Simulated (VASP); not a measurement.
A calculation with VASP 6.6.1 of KNbO3 (ASE script, Cartesian positions):

Contents of run.py:

```python
from ase.calculators.vasp import Vasp
from ase.dft.bandgap import bandgap
from ase.io import read

atoms = read('KNbO3.xyz')
calc = Vasp(
    directory='calc',
    xc='pbe',
    pp='PBE',
    setups='gw',
    prec='Accurate',
    encut=550,
    ediff=1e-06,
    ismear=0,
    sigma=0.02,
    lreal=False,
    lasph=True,
    nelm=60,
    algo='Normal',
    isif=2,
    lwave=False,
    lcharg=True,
    lelf=True,
    lvhar=True,
    kpts=[7, 7, 7],
    gamma=True,
    nbands=28,
)
atoms.calc = calc

print('energy (eV):', atoms.get_potential_energy())
print('free energy (eV):', atoms.get_potential_energy(force_consistent=True))
print('forces (eV/A):')
print(atoms.get_forces())
print('stress (eV/A^3, Voigt):', atoms.get_stress())
print('Fermi level (eV):', calc.get_fermi_level())
gap, top, bottom = bandgap(calc)
print('band gap (eV):', gap, 'from (spin, k, band)', top, 'to', bottom)
```

KNbO3.xyz

```xyz
5
Lattice="4.0291827800 0.0000000000 0.0000000000 0.0000000000 4.0291827800 0.0000000000 0.0000000000 0.0000000000 4.0291827800" Properties=species:S:1:pos:R:3 pbc="T T T"
Nb     2.0145913900      2.0145913900      2.0145913900
K      0.0000000000      0.0000000000      0.0000000000
O      2.0145913900      2.0145913900      0.0000000000
O      2.0145913900      0.0000000000      2.0145913900
O      0.0000000000      2.0145913900      2.0145913900
```

Potentials or basis: VASP PAW PBE potentials, release 64 (Nb_sv_GW, K_sv_GW, O_GW).

Command:

```sh
$ python run.py
```

Measurements of this composition are mostly on another form, of space group No. 38.

Task: Write the same calculation in another form: native input, structure from a POSCAR.

Result: As run:

Contents of INCAR:

```
  PREC = Accurate
  ENCUT = 550
  EDIFF = 1E-7
  ISMEAR = 0
  SIGMA = 0.02
  LREAL = F
  LASPH = T
  NELM = 60
  ALGO = Fast
  ISIF = 2
  LWAVE = F
  LCHARG = T
  GGA = PE
  LELF = T
  LVHAR = T
  NBANDS = 28
```

KPOINTS

```
regular mesh
0
Gamma
  7 7 7
```

The input POSCAR:

```
KNbO3
1.0
    4.0291827800      0.0000000000      0.0000000000
    0.0000000000      4.0291827800      0.0000000000
    0.0000000000      0.0000000000      4.0291827800
Nb K O
1 1 3
Direct
    0.5000000000      0.5000000000      0.5000000000
    0.0000000000      0.0000000000      0.0000000000
    0.5000000000      0.5000000000      0.0000000000
    0.5000000000      0.0000000000      0.5000000000
    0.0000000000      0.5000000000      0.5000000000
```

Potentials or basis: VASP PAW PBE potentials, release 64 (Nb_sv_GW, K_sv_GW, O_GW).

Command:

```sh
$ cat potpaw_PBE.64/Nb_sv_GW/POTCAR potpaw_PBE.64/K_sv_GW/POTCAR potpaw_PBE.64/O_GW/POTCAR > POTCAR
$ mpirun -np 1 vasp_std > vasp.out
```

Both were run:

|  | ASE script, Cartesian positions | native input, structure from a POSCAR |
| --- | --- | --- |
| Pressure | -0.8 GPa | -0.8 GPa |
| Band gap on the k mesh | 1.58 eV, indirect (least direct gap 2.18 eV) | 1.58 eV, indirect (least direct gap 2.18 eV) |

Keys that steer only the numerical path or the files written may differ.

Caveat: an odd mesh through Γ misses points on the zone boundary, where band edges often lie.

Time and hardware: of two timed runs behind this (PBE single point; inputs of 5 atoms), the shorter took 38 s of wall time and the longer 54 s, on one MPI rank of Intel Xeon 6975P-C (Granite Rapids). The hosts were shared with other jobs.
